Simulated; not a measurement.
YHSe (P-6m2) from a database of computed structures, relaxed with r2SCAN: it is hexagonal, P-6m2 (No. 187); a = 3.839 Å, c = 3.919 Å in the conventional setting, 16.67 Å³ an atom. Y has 3 H at 2.22 Å and 6 Se at 2.96 Å; H has 3 Y at 2.22 Å and 6 Se at 2.96 Å; Se has 6 Y at 2.96 Å and 6 H at 2.96 Å. The primitive cell holds 3 atoms in 50.01 Å³. Non-magnetic throughout; all numbers are computed.

Computed values: PBE gives a gap of 1.56 eV and PBE0 (25 % exact exchange) 2.94 eV; one over PBE's mean ε∞ is 0.114. HSE06+SOC (6×6×4) gives a least gap of 2.29 eV and a least direct gap of 2.69 eV.

What is the density?
The cell holds 1 Y, 1 H, 1 Se: M = 1×88.906 + 1×1.008 + 1×78.971 = 168.88 u in V = 50.01 Å³. ρ = 1.66054 × M/V = 1.66054 × 168.88/50.01 = 5.608 g/cm³, for the static r2SCAN lattice.

Taking the gap as linear in the share of unscreened exchange, estimate the gap of the hybrid whose share is 1/ε∞.
The slope is (2.94 − 1.56)/0.25 = 5.52 eV per unit share, so E_g ≈ 1.56 + 5.52 × 0.114 = 2.19 eV. The run with that share gives 2.17 eV (6×6×4 mesh), -0.02 eV from the straight line.

At what wavelength does absorption set in by HSE06+SOC, excitons left aside?
λ = 1239.84 eV nm/E: 541 nm for the least gap, where it needs phonons and is weak, and 461 nm for direct transitions. The direct edge lies in the visible range.

Only the levels marked +SOC include spin-orbit coupling.

The meshes of the hybrids are coarse, so their gaps aren't converged to the digits shown.

Cost: 8 timed runs behind this (inputs of 3 atoms) took 6.7 s to 7.7 min of wall time each (median 67 s), on 2 threads of Arm Neoverse N1. Among them: PBE band structure, 9.2 s; PBE relaxation, 19 s; r2SCAN relaxation, 46 s; PBE0 single point, 97 s. Each time covers all that its run computed. The hosts were shared, so the times are rough. The program was a development build.
